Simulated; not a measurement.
## Energy ranking of CdS structures

Computed with DFT PBE, scalar-relativistic, plane waves, PAW. All cells share a 420 eV cutoff and Γ-centred k meshes spaced at most 0.3 Å⁻¹ (0.19 for metals, 2π included).

All energies are static (0 K, no zero-point motion). The comparison covers the computed candidates alone. The k mesh leaves about 4 meV/atom of noise in metals. No dispersion correction is applied, so the spacing between layers, chains or molecules is poorly fixed, and with it the volume and density (CdS P4/nmm). No run is spin-polarised.

```csv
#,started from,space group,atoms,V (Å³/atom),ΔE (meV/atom),gap on mesh (eV)
1,database cell,P6_3mc (No. 186),4,26.0,0,1.11
2,database cell,F-43m (No. 216),2,26.0,1,1.04
3,database cell,Fm-3m (No. 225),2,20.7,136,0.26
4,"litharge type, changed",P4/nmm (No. 129),4,36.5,419,0.00
5,"CuAu (L1_0) type, changed",Pm-3m (No. 221),2,19.8,647,0.00
6,NaTl (B32) type,Fd-3m (No. 227),4,20.0,967,0.00
```

The first two are tied within the noise. The first: Space group P6_3mc (No. 186), hexagonal, a = 4.197 Å, c = 6.828 Å. Cd is coordinated by 4 S at 2.57 Å; S is coordinated by 4 Cd at 2.57 Å. Its energy against the elements is -0.656 eV/atom. Formation energies are uncorrected and refer to the lowest elemental structures computed at the same level.

```cif
data_structure
_symmetry_space_group_name_H-M 'P6_3mc'
_symmetry_Int_Tables_number 186
_cell_length_a 4.1971
_cell_length_b 4.1971
_cell_length_c 6.8278
_cell_angle_alpha 90.000
_cell_angle_beta 90.000
_cell_angle_gamma 120.000
_cell_volume 104.16
loop_
_atom_site_label
_atom_site_type_symbol
_atom_site_symmetry_multiplicity
_atom_site_Wyckoff_symbol
_atom_site_fract_x
_atom_site_fract_y
_atom_site_fract_z
_atom_site_occupancy
Cd1 Cd 2 b 0.33333 0.66667 0.00416 1
S1 S 2 b 0.33333 0.66667 0.38084 1
```

The second: Space group F-43m (No. 216), cubic, a = 5.926 Å. Cd is coordinated by 4 S at 2.57 Å; around S lie 4 Cd at 2.57 Å.

Cost: 20 of the runs behind this (inputs of 2 to 32 atoms) needed 2.3 s to 1.8 min of wall time each (median 10 s), on 1 to 10 threads of various AMD EPYC, Arm Neoverse and Intel Xeon processors (where recorded). Some hosts were shared, so the times are rough. The program was a development build.
